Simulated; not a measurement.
## LiTlPd₂: what symmetry allows forces and stress to be

```yaml
crystal:
  lattice:
    - [-2.07633, 2.07633, 3.75774]
    - [2.07633, -2.07633, 3.75774]
    - [2.07633, 2.07633, -3.75774]
  atoms:
    - { symbol: Li, position: [0.50000, 0.59030, 0.09030] }
    - { symbol: Tl, position: [0.00000, 0.00000, 0.00000] }
    - { symbol: Pd, position: [0.75000, 0.25000, 0.50000] }
    - { symbol: Pd, position: [0.25000, 0.75000, 0.50000] }
```

These are results of DFT PBE, scalar-relativistic, plane waves, PAW, not measurements.

Plane waves to 420 eV, a k mesh through Γ of 12×12×12 on the computed 4-atom cell and Gaussian smearing (0.10 eV); no spin polarisation.

This distorted cell has space group Imm2, with 4 operations.

Problem. Without a calculation: in which directions can each atom feel a force?

Solution. A force must be left unchanged by every operation that keeps its atom in place, so it lies in the space that those operations leave fixed. Atoms that the group maps onto each other feel forces of one size.
```tsv
atom	site symmetry	operations at the site	equivalent to atom	allowed force (Cartesian)
Li1	mm2	4	1	along (1.00, 0.00, 0.00)
Tl2	mm2	4	2	along (1.00, 0.00, 0.00)
Pd3	m..	2	3	in the plane normal to (0.00, 1.00, 0.00)
Pd4	m..	2	3	in the plane normal to (0.00, 1.00, 0.00)
```

That leaves 4 independent force components of 12, tied by 1 condition that the forces sum to zero, so 3 remain. A relaxation in this cell that keeps the symmetry moves the atoms in these directions alone.

Problem. And the stress tensor?

Solution. It must be invariant under the point group, which leaves 3 independent components: yz, xz, xy vanish.

Problem. Do the computed values obey this?

Solution. Yes. Forces (eV/Å):
```
Li1 -1.119  0.000  0.000
Tl2  0.640  0.000  0.000
Pd3  0.239  0.000  0.152
Pd4  0.239  0.000 -0.152
```

Stress (GPa, compression positive, xx yy zz yz xz xy): 3.79 3.92 3.98 0.00 0.00 0.00. The program imposes the same operations on density, forces and stress, so this confirms the analysis and is no independent test of the calculation.

Spin–orbit coupling is left out, which can shift energies with elements as heavy as these.

Timing: the PBE single point behind this (4 atoms in its input) took 24 s (wall time) on one thread (processor not recorded). Launch command: `dft run input.yaml --threads 1 --pin off --max-ram 1331MiB --backend cpu --events-out ev --progress --plain --runs-dir out`. The program was a development build.
